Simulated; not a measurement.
The system is LiMnAs.

```xyz
6
Lattice="4.2630 0.0000 0.0000 0.0000 4.2630 0.0000 0.0000 0.0000 6.1790" Properties=species:S:1:pos:R:3 pbc="T T T"
As    2.1315    0.0000    1.4953
As    0.0000    2.1315    4.6837
Mn    2.1315    2.1315    0.0000
Mn    0.0000    0.0000    0.0000
Li    2.1315    2.1315    3.0895
Li    0.0000    0.0000    3.0895
```

* Program: an electronic-structure code
* Task: relaxation of cell and atoms
* Functional: LDA
* Potentials or basis: built-in PAW
* Cutoff: 420 eV (not typed: the program's choice for these potentials)
* k mesh: 6 × 6 × 5
* Occupations: fermi-dirac, width 0.05 eV
* Spin: collinear spin, ferromagnetic start
* Starting moments: [0.0, 0.0, 4.0, 4.0, 0.0, 0.0] μB

At the start: volume 18.72 Å³/atom.

Task: Where does the relaxation end?

Result: It ends after 9 steps and the volume is 14.32 Å³/atom (-23.5 %); space group P4/nmm (No. 129, to 0.05 Å); moment 2.78 μB per cell.

The path:
```csv
step,energy change (eV),largest force (eV/Å),volume (Å³)
1,0.0000,1.1203,112.29
2,-0.8826,1.2076,97.82
3,-1.3322,1.0480,85.42
4,-1.4182,0.0292,87.57
5,-1.4391,0.0274,86.47
6,-1.4450,0.1126,86.34
7,-1.4468,0.0139,85.85
8,-1.4468,0.0009,85.93
9,-1.4440,0.0013,85.93
```

Final structure:
```
As Mn Li
1.0
     3.76831    0.00000    0.00000
     0.00000    3.76831    0.00000
     0.00000    0.00000    6.05135
As Mn Li
2 2 2
Direct
  0.50000 0.00000 0.22925
  0.00000 0.50000 0.77075
  0.50000 0.50000 0.00000
  0.00000 0.00000 0.00000
  0.50000 0.50000 0.50000
  0.00000 0.00000 0.50000
```

Caveat: the volume moved by over 15 %; the plane-wave basis is chosen anew once the cell has moved, so the energies of steps on either side of that aren't comparable; the volume moved by -23 % from the deposited cell, more than functionals usually miss; only a ferromagnetic start was run, and an antiferromagnetic order may lie lower in energy; the PAW data sets come from PBE, with cores solved anew for the run's functional, which leaves a small shift of forces and pressure.

The LDA cell relaxation behind this (6 atoms in its input) needed 30 s of wall time on 2 threads of AMD EPYC 9R45 (Zen 5), with a peak memory of 0.62 GiB. The command was `dft run input.yaml --threads 2 --pin off --max-ram 5632MiB --backend cpu --events-out ev --progress --plain --runs-dir out`. The host was shared with other jobs. The program was a development build.
